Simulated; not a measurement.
## CuNiAu: the effect of functional

Crystal: CuNiAu.

```
Au Cu Ni
1.0
     2.72739    0.00000    0.00000
    -1.36370    2.36199    0.00000
     0.00000    0.00000    6.29842
Au Cu Ni
1 1 1
Direct
  0.33333 0.66667 0.99786
  0.00000 0.00000 0.35092
  0.66667 0.33333 0.65122
```

The cell comes from a database or a generator and needn't be the stable form of this composition.

The cell isn't the ideal one: volume scaled by 0.98.

Alike in all runs:

- Program: an electronic-structure code
- Task: single point
- Potentials or basis: built-in PAW
- k mesh: 11 × 11 × 4
- Occupations: fermi-dirac, width 0.05 eV
- Spin: collinear spin, ferromagnetic start
- Starting moments: [0.0, 0.6, 1.0] μB

```tsv
functional	cutoff	pressure (GPa)	moment (μB)	largest force (eV/Å)
LDA	420 eV (not typed: the program's choice for these potentials)	-9.7	0.00	0.03
r2SCAN	500 eV (not typed: the program's choice for these potentials)	0.0	0.60	0.05
PBE	420 eV (not typed: the program's choice for these potentials)	?	?	?
```

What does the run with functional PBE give?

Pressure 4.5 GPa; moment 0.00 μB; largest force 0.05 eV/Å.

Caveats: the PAW data sets come from PBE, with cores solved anew for the run's functional, which leaves a small shift of forces and pressure (some runs); the starting moments weren't kept (some runs); the magnetic or orbital state may not be the lowest (some runs).

Wall times with 3 atoms in the input: LDA single point, 10 s; PBE single point, 12 s; r2SCAN single point, 39 s. They ran on 2 threads of AMD EPYC 7R13 (Zen 3). Launch command: `dft run input.yaml --threads 2 --pin off --max-ram 5632MiB --backend cpu --events-out ev --progress --plain --runs-dir out`. The times give a sense of scale, and aren't a controlled comparison. The hosts were shared with other jobs. The program was a development build.
